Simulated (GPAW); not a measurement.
# TiS (P-6m2) in GPAW: single point with LDA+U

Aim: the single point of TiS with LDA+U.

All numbers are computed with GPAW 26.7.0; they aren't measurements. Logs are shortened: lines on timing, memory, paths and dates and some standing lists are left out, and cuts for length are marked. The log counts tension as positive stress, the text compression.

## (1) Starting point

The structure is hexagonal, space group P-6m2 (No. 187). The conventional cell has a = 3.267 Å, b = 3.267 Å, c = 3.217 Å, α = 90.00°, β = 90.00°, γ = 120.00°. Ti (site symmetry -6m2) is surrounded by 6 S at 2.48 Å. Around S (site symmetry -6m2) lie 6 Ti at 2.48 Å.

The cell comes from a database or a generator and needn't be the stable form of this composition.

## (2) Single point, LDA+U

run.py

```python
from ase.dft.bandgap import bandgap
from ase.io import read, write
from ase.units import GPa
from gpaw import GPAW, PW, setup_paths

setup_paths.insert(0, '.')

atoms = read('POSCAR')

calc = GPAW(mode=PW(500),
            xc='LDA',
            kpts={'size': (8, 8, 7), 'gamma': True},
            occupations={'name': 'fermi-dirac', 'width': 0.05},
            setups={'Ti': ':d,4.0'},
            nbands=19,
            maxiter=120,
            txt='gpaw.txt')
atoms.calc = calc
energy = atoms.get_potential_energy()
forces = atoms.get_forces()
stress = atoms.get_stress()
calc.write('gs.gpw')
write('result.traj', atoms)
print(f'Energy: {energy:.6f} eV')
print('Forces (eV/A):')
print(forces.round(4))
print('Stress (GPa):', (stress / GPa).round(3))
print('Fermi level:', round(calc.get_fermi_level(), 4), 'eV')
print(f'Gap: {bandgap(calc)[0]:.4f} eV, direct: {bandgap(calc, direct=True)[0]:.4f} eV')
```

POSCAR

```
TiS
1.0
    3.2671707815      0.0000000000      0.0000000000
   -1.6335853908      2.8294528953      0.0000000000
    0.0000000000      0.0000000000      3.2170621100
Ti S
1 1
Direct
    0.6666666667      0.3333333333      0.0000000000
    0.0000000000      0.0000000000      0.5000000000
```

Potentials or basis: PAW data sets generated in the run's folder for this functional, pw.

Command:

```bash
$ gpaw-setup -f LDA S Ti
$ OMP_NUM_THREADS=1 python run.py
```

gpaw.txt:

```text
__  _  _
 | _ |_)|_||  |
 |__||  | ||/\| - 26.7.0

Input parameters:
  mode=PW(ecut=500.0),
  kpts=MonkhorstPack(size=(8, 8, 7), gamma=True),
  maxiter=120,
  nbands=19,
  occupations=Occupations(name='fermi-dirac', width=0.05),
  setups={'Ti': ':d,4.0'},
  xc=XC(name='LDA')

Diagonalizing LCAO Hamiltonian
Converting LCAO to pw mode

       S

            Ti

Atoms  # Å, Bohr magnetons
|   | symbol |        x |        y |        z |    initial magnetic moments |
|---|--------|----------|----------|----------|-----------------------------|
| 0 |     Ti | 1.633585 | 0.943151 | 0.000000 | ( 0.0000,  0.0000,  0.0000) |
| 1 |      S | 0.000000 | 0.000000 | 1.608531 | ( 0.0000,  0.0000,  0.0000) |

Unit cell  # Å
| periodic |         x |        y |        z |  lengths |     angles |
|----------|-----------|----------|----------|----------|------------|
|      yes |  3.267171 | 0.000000 | 0.000000 | 3.267171 |  90.000000 |
|      yes | -1.633585 | 2.829453 | 0.000000 | 3.267171 |  90.000000 |
|      yes |  0.000000 | 0.000000 | 3.217062 | 3.217062 | 120.000000 |

Number of symmetries: 12
Symmetry operations  # r_c * U_cc + t_c -> r_c
|    | kind |            matrix            |
|----|------|------------------------------|
|  0 |  σ   |  1, 1, 0,  0,-1, 0,  0, 0, 1 |
|  1 |  C2  |  1, 1, 0,  0,-1, 0,  0, 0,-1 |
|  2 |  E   |  1, 0, 0,  0, 1, 0,  0, 0, 1 |
|  3 |  σ   |  1, 0, 0,  0, 1, 0,  0, 0,-1 |
|  4 |  C3  |  0, 1, 0, -1,-1, 0,  0, 0, 1 |
|  5 |  S3  |  0, 1, 0, -1,-1, 0,  0, 0,-1 |
|  6 |  σ   |  0,-1, 0, -1, 0, 0,  0, 0, 1 |
|  7 |  C2  |  0,-1, 0, -1, 0, 0,  0, 0,-1 |
|  8 |  σ   | -1, 0, 0,  1, 1, 0,  0, 0, 1 |
|  9 |  C2  | -1, 0, 0,  1, 1, 0,  0, 0,-1 |
| 10 |  C3  | -1,-1, 0,  1, 0, 0,  0, 0, 1 |
| 11 |  S3  | -1,-1, 0,  1, 0, 0,  0, 0,-1 |

BZ-sampling:
  Number of BZ points: 448
  Number of IBZ points: 40

  Monkhorst-Pack size: [8, 8, 7]
  Monkhorst-Pack shift: [0.0625, 0.0625, 0.0]

K-points  # in reciprocal-cell coordinates
|     |                                coordinates |     weight |
|-----|--------------------------------------------|------------|
|   0 | (  0.00000000,   0.00000000,   0.00000000) | 0.00223214 |
|   1 | (  0.00000000,   0.00000000,   0.14285714) | 0.00446429 |
|   2 | (  0.00000000,   0.00000000,   0.28571429) | 0.00446429 |
|   3 | (  0.00000000,   0.00000000,   0.42857143) | 0.00446429 |
|   4 | (  0.12500000,   0.00000000,   0.00000000) | 0.01339286 |
|   5 | (  0.12500000,   0.00000000,   0.14285714) | 0.02678571 |
|   6 | (  0.12500000,   0.00000000,   0.28571429) | 0.02678571 |
|   7 | (  0.12500000,   0.00000000,   0.42857143) | 0.02678571 |
|   8 | (  0.25000000,  -0.12500000,   0.00000000) | 0.01339286 |
|   9 | (  0.25000000,  -0.12500000,   0.14285714) | 0.02678571 |
| ... |                                            |            |
|  39 | (  0.50000000,   0.50000000,   0.42857143) | 0.01339286 |

Plane wave coefficients: 769
Cutoff: 500.0 eV

Spin-components: 1 (collinear spins)
Bands:           19
Projectors:      11
Spin-degeneracy: 2
Datatype:        complex128

Parallelization:
  kpt:    1
  domain: 1
  band:   1

Density:
  Valence electrons: 18.0
  Components: 1
  Grid points: [18 18 18]
  Charge: 0.0  # |e|

Potential:
  Grid points: [18 18 18]

species:
  Ti:
    name:    Titanium
    Z:       22.0
    valence: 12
    core:    10
    charge:  0.0  # [|e|]
    Hubbard: {U: 4.0,  # eV
              l: 2,
              scale: True}
    compensation charges:
      type: gauss
      rc: 0.38  # [Å]
      lmax: 2
    cutoffs:
      filter: 2.23  # [Å]
      core: 1.02  # [Å]
    projectors
    | kind |    occ | energy [eV] | rcut [Å] |
    |------|--------|-------------|----------|
    |   3s |  2.000 |     -62.257 |    1.270 |
    |   4s |  2.000 |      -4.593 |    1.270 |
    |   3p |  6.000 |     -38.791 |    1.058 |
    |   4p |  0.000 |      -1.536 |    1.058 |
    |   3d |  2.000 |      -4.463 |    1.058 |
    |    d |        |      22.748 |    1.058 |

    Using partial waves for Ti as LCAO basis

  S:
    name:    Sulfur
    Z:       16.0
    valence: 6
    core:    10
    charge:  0.0  # [|e|]
    compensation charges:
      type: gauss
      rc: 0.24  # [Å]
      lmax: 2
    cutoffs:
      filter: 1.77  # [Å]
      core: 1.66  # [Å]
    projectors
    | kind |    occ | energy [eV] | rcut [Å] |
    |------|--------|-------------|----------|
    |   3s |  2.000 |     -17.278 |    0.974 |
    |   3p |  4.000 |      -7.106 |    0.979 |
    |    s |        |       9.933 |    0.974 |
    |    p |        |      20.105 |    0.979 |
    |    d |        |       0.000 |    0.900 |

    Using partial waves for S as LCAO basis

Reference energy: -33998.532996  # eV

eigensolver:
  PPCG
  Converge bands: occupied
  niter=2

density mixing:
  MSR1-Mixer
  Pratt-step length: 0.05
  Maximum mixing coefficient: 0.75
  Old densities: 10
  SVD Regularization: 0.005
  Good broyden scale: 1.0
  Trust region scale: 1.0
  Backstep threshold: 4.0
  History deletion threshold: 6.0
  Fourier metric: weight=20.0, sigma=0.015

occupation numbers:
  Fermi-Dirac:
    width: 0.0500  # eV

poisson solver:
  ecut: 4000.0  # eV

xc functional:
  name: None

convergence criteria:
- Maximum [total energy] change in last 3 cyles: 0.0005 eV / valence electron
- Maximum integral of absolute [dens]ity change: 0.0001 electrons / valence electron
- Maximum integral of absolute [eigenst]ate change: 4e-08 eV^2 / valence electron
maximum number of iterations: 120

SCF iterations
|iter     | |      energy | eigst |  dens |
|---------|-|-------------|-------|-------|
|iter:   1| |  -12.633765 | +0.39 |       |
|iter:   2| |  -12.503698 | -2.14 | -1.17 |
|iter:   3| |  -12.175386 | -1.55 | -1.22 |
|iter:   4| |  -12.179362 | -3.21 | -1.71 |
|iter:   5| |  -12.186918 | -3.45 | -1.99 |
|iter:   6| |  -12.187905c| -4.34 | -2.67 |
|iter:   7| |  -12.188080c| -5.78 | -3.26 |
|iter:   8| |  -12.188135c| -6.12 | -3.65 |
|iter:   9| |  -12.188138c| -7.30 | -4.21c|
|iter:  10| |  -12.188138c| -8.13c| -4.83c|

Converged in 10 steps
Energy contributions relative to reference atoms: (reference = -33998.532996)

Energy contributions:
  Kinetic:           9.719967
  Coulomb:          -9.968220
  Zero:              0.049753
  External:          0.000000
  Xc:              -11.988157
  Entropy:          -0.002961
  Spinorbit:         0.000000
  ----------------------------
  Free energy:     -12.189619
  Extrapolated:    -12.188138

dipole moment: (-2.896972, -10.366888, -10.322741)  # |e|*Ang

Fermi level: 10.505
Eigenvalues  # (at kpt = [0.000, 0.000, 0.000])
| band index |      eig [eV] | occ [0-2] |
|------------|---------------|-----------|
|          0 |       -47.545 |     2.000 |
|          1 |       -24.140 |     2.000 |
|          2 |       -23.953 |     2.000 |
|          3 |       -23.953 |     2.000 |
|          4 |        -5.492 |     2.000 |
|          5 |         7.147 |     2.000 |
[... 9 lines left out ...]
|         15 |        18.489 |     0.000 |
|         16 |        18.489 |     0.000 |
|        ... |               |           |
|         18 |        23.939 |     0.000 |

No gap
No difference between direct/indirect transitions

Forces  # eV/Ang
|       x |        y |       z |
|---------|----------|---------|
| 0.00000 | -0.00000 | 0.00000 |  # Ti   0
| 0.00000 | -0.00000 | 0.00000 |  # S    1

Stress tensor  # eV/Ang^3
|        x |        y |        z |
|----------|----------|----------|
| 0.025813 | 0.000000 | 0.000000 |
| 0.000000 | 0.025813 | 0.000000 |
| 0.000000 | 0.000000 | 0.030798 |

# Writing to gs.gpw (mode='')
```

stdout:

```text
Energy: -12.188138 eV
Forces (eV/A):
[[ 0. -0.  0.]
 [ 0. -0.  0.]]
Stress (GPa): [4.136 4.136 4.934 0.    0.    0.   ]
Fermi level: 10.5045 eV
Gap: 0.0000 eV, direct: 0.0000 eV
```

Wall time 17 s (1 thread of Arm Neoverse V1, shared host); peak memory 0.14 GiB.

Results:

```yaml
Free_energy: -12.1896 eV
Pressure: -4.4 GPa
Band_gap_on_the_k_mesh: none (metal or under the smearing width)
```

Levels at points of the mesh, in eV from the Fermi level:
```tsv
k point	band 7	band 8	band 9	band 10	band 11	band 12
(0.00, 0.00, 0.00)	-3.36	-3.04	-2.40	1.65	1.65	2.50
(0.50, 0.50, 0.00)	-3.85	-3.30	-2.05	1.12	2.13	2.15
```

Caveat: the cutoff is short for stress and forces, so pressures can be off by a GPa or more; U without spin polarisation on a metal has little footing.
